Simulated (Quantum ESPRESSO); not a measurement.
The system is VO2.

```xyz
6
Lattice="4.5072 0.0000 0.0000 0.0000 4.5072 0.0000 0.0000 0.0000 3.0444" Properties=species:S:1:pos:R:3 pbc="T T T"
V     2.2536    2.2536    1.5222
V     0.0000    0.0000    0.0000
O     0.9031    3.6041    1.5222
O     3.6041    0.9031    1.5222
O     3.1567    3.1567    0.0000
O     1.3505    1.3505    0.0000
```

The cell is a database's computed one.

| Property | Result |
| --- | --- |
| Program | Quantum ESPRESSO 7.5 |
| Task | single point |
| Functional | PBE |
| Potentials or basis | SSSP 1.3 efficiency PBE |
| Cutoff | 748 eV |
| Density cutoff | 5987 eV |
| k mesh | 6 × 6 × 9 |
| Occupations | fermi-dirac, width 0.05 eV |
| Spin | collinear spin, ferromagnetic start |
| Starting moments | [2.0, 2.0, 0.0, 0.0, 0.0, 0.0] μB |

On this cell: pressure -9.3 GPa; largest force 0.246 eV/Å; net moment 2.00 μB per cell; site moments V +0.86; O -0.07 μB; band gap on the k mesh none (metal or under the smearing width).

The same run follows on a disturbed copy (atoms moved at random, drawn with an rms of 0.05 Å):

```
CELL_PARAMETERS angstrom
4.50720 0.00000 0.00000
0.00000 4.50720 0.00000
0.00000 0.00000 3.04445
ATOMIC_POSITIONS crystal
V 0.49791 0.49166 0.50320
V 0.00105 0.99702 0.00285
O 0.21229 0.79648 0.50109
O 0.80717 0.20792 0.50726
O 0.70019 0.69101 0.99238
O 0.31424 0.29803 0.99498
```

Q: What does the disturbed cell give?

A: The energy (extrapolated to zero smearing) moves by +8.7 meV/atom; pressure -8.8 GPa; largest force 1.002 eV/Å; net moment 2.00 μB per cell; site moments V +0.78, +0.93; O -0.07, -0.06 μB; band gap on the k mesh none (metal or under the smearing width).

Forces on the atoms (eV/Å):
```
V    0.232  0.343  0.136
V   -0.162 -0.288  0.094
O   -0.690  0.435 -0.069
O    0.542 -0.823 -0.181
O    0.417  0.516  0.014
O   -0.340 -0.183  0.006
```

Stress tensor (GPa, compression positive):
```
 -2.90  -0.84  -0.16
 -0.84  -3.35  -0.14
 -0.16  -0.14 -20.26
```

Caveats: semilocal functionals often make such compounds metallic where correlation or magnetic order opens a gap, which also shifts bond lengths.

Time and hardware: of two timed runs behind this (PBE single point; inputs of 6 atoms), the shorter took 2.4 min of wall time and the longer 8 min, on 2 MPI ranks of Arm Neoverse V1. Launch command of the longer: `OMP_NUM_THREADS=1 mpirun -n 2 pw.x -nk 2 -in pw.in > pw.out`. The hosts were shared with other jobs.
